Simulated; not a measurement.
**SnSb: enthalpy against pressure**

SnSb, Fm-3m, a = 6.190 Å. The structure is a COD entry; whether it is the stable form wasn't checked. The program: PBE, PAW, 420 eV, Γ-centred 12×12×12 mesh on 2 atoms, Gaussian smearing 0.10 eV; no spin polarisation. Cell and atoms are relaxed at each pressure, and no other structure is tried, so the rows at high pressure may lie past a change of phase. y is the enthalpy over the state at zero pressure; there V0 = 29.652 Å³/atom. The pressures are the targets, met within 0.05 GPa.

```tsv
P (GPa)	y (eV/atom)
-2.0	-0.3775
0.0	0.0000
2.0	0.3629
5.0	0.8858
10.0	?
20.0	3.2493
40.0	6.0182
```

Problem. Fit y = c1 P + c2 P² + c3 P³ to the other rows, say what c1 and c2 mean, and predict the missing value.

Solution. Least squares on the rows shown. y = 0.18403 P − 0.0013192 P² + 1.1996×10⁻⁵ P³. Since dH/dP = V, c1 is V0: 0.18403 eV/GPa × 160.2 = 29.482 Å³ against 29.652; c2 = −V0/(2B0) gives B0 = 70 GPa, where a Birch–Murnaghan fit to the volumes of the same runs (not shown) gives 51 GPa: a cubic over this range folds the higher terms into c2. Above P = −c2/(3 c3) = 37 GPa the cubic's slope, the volume, would rise with pressure, so the form fails there. At P = 10.0 the fit asked for gives 1.7204 eV/atom. The run gave 1.7132 eV/atom, so the fit is 0.0072 eV/atom too high, 0.11 % of the span of the series, against an rms of 0.0022 eV/atom on the fitted rows. With a term in P⁴ added, a fit to the same known rows predicts 1.7100 eV/atom, a smaller miss on the other side.

The mesh isn't the same in all rows (12×12×12, 14×14×14).

Cost: 7 of the runs behind this (inputs of 2 atoms) took 11 to 18 s of wall time each (median 13 s), on one thread of Intel Xeon Platinum 8375C (Ice Lake), where recorded. For example: PBE cell relaxation, 13 s. Some hosts were shared, and the program was a development build.
